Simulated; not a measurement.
SnS:

```
CELL_PARAMETERS angstrom
0.00000 3.26514 3.26514
3.26514 0.00000 3.26514
3.26514 3.26514 0.00000
ATOMIC_POSITIONS crystal
Sn 0.00000 0.00000 0.00000
S 0.25000 0.25000 0.25000
```

Measurements of this composition are mostly on another form, of space group No. 62.

Base run:

```yaml
Program: an electronic-structure code
Functional: HSE06 form with a typed share of exact exchange
Potentials_or_basis: built-in PAW
Cutoff: "420 eV (not typed: the program's choice for these potentials)"
k_mesh: 4 × 4 × 4
Occupations: fermi-dirac, width 0.05 eV
Spin: no spin polarisation
```

Its results: band gap on the k mesh 0.26 eV, indirect (least direct gap 0.83 eV); pressure -0.3 GPa.

Problem. The run is repeated on the same cell with these changes: share of exact exchange from 0.05 to 0.2. What comes out?

Solution. Band gap on the k mesh 0.49 eV, indirect (least direct gap 1.11 eV); pressure -0.6 GPa.

Caveats: spin-orbit coupling is left out, which moves the levels of the heavy elements; the PAW data sets come from PBE, with cores solved anew for the run's functional, which leaves a small shift of forces and pressure; the thresholds are loose for stress.

A k mesh can miss the band edges.

Time and hardware: of two timed runs behind this (inputs of 2 atoms), the shorter took 16 s of wall time and the longer 17 s, on 2 threads of Intel Xeon Platinum 8259CL (Skylake/Cascade Lake). Launch command: `dft run input.yaml --threads 2 --pin off --max-ram 5632MiB --backend cpu --events-out ev --progress --plain --runs-dir out`. The hosts were shared, and the program was a development build.
